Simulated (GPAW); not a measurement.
Crystal: GaN.

```
Ga N
1.0
     3.18000    0.00000    0.00000
    -1.59000    2.75396    0.00000
     0.00000    0.00000    5.16600
Ga N
2 2
Cartesian
  1.5900 0.9180 2.5830
  0.0000 1.8360 0.0000
  1.5900 0.9180 4.5203
  0.0000 1.8360 1.9373
```

- Program: GPAW 26.7.0
- Task: relaxation of cell and atoms
- Functional: SCAN
- Potentials or basis: GPAW PAW data sets (gpaw-data 1.2.1)
- Cutoff: 800 eV
- Basis: pw
- k mesh: 7 × 7 × 4
- Occupations: fermi-dirac, width 0.05 eV
- Spin: no spin polarisation

At the start: pressure 7.4 GPa; volume 11.31 Å³/atom.

**Question.** Where does the relaxation end?

**Answer.** Over 12 steps the energy falls by 10.8 meV/atom and the volume is 11.68 Å³/atom (+3.3 %); space group P6_3mc (No. 186, to 0.05 Å).

Step by step:
```csv
step,energy change (eV),largest force (eV/Å),pressure (GPa),volume (Å³)
1,0.0000,0.2501,7.45,45.24
2,-0.0139,0.1465,6.08,45.50
3,-0.0392,0.1477,1.26,46.47
4,-0.0412,0.1165,0.47,46.64
5,-0.0425,0.0433,-0.12,46.76
6,-0.0425,0.0341,-0.10,46.76
7,-0.0426,0.0538,-0.04,46.74
8,-0.0428,0.0647,0.04,46.73
9,-0.0430,0.0492,0.09,46.72
10,-0.0431,0.0199,0.05,46.72
11,-0.0432,0.0052,0.01,46.73
12,-0.0432,0.0108,-0.01,46.74
```

Final structure:
```
Ga N
1.0
     3.21500    0.00000    0.00000
    -1.60750    2.78427    0.00000
     0.00000    0.00000    5.22120
Ga N
2 2
Direct
  0.66667 0.33333 0.50225
  0.33333 0.66667 0.00222
  0.66667 0.33333 0.87964
  0.33333 0.66667 0.37948
```

Caveat: the data sets keep Ga 3d, Li 1s and Be 1s frozen, and some such compounds lay over 1.5 % in volume off other programs; the real-space grid changes only in steps as the cell moves; the PAW data sets were made with another functional, which shifts forces and pressure a little.

Time and hardware: the SCAN cell relaxation behind this (4 atoms in its input) took 16 min (wall time) on one thread of AMD EPYC 7R13 (Zen 3). The host was shared, so the time is rough.
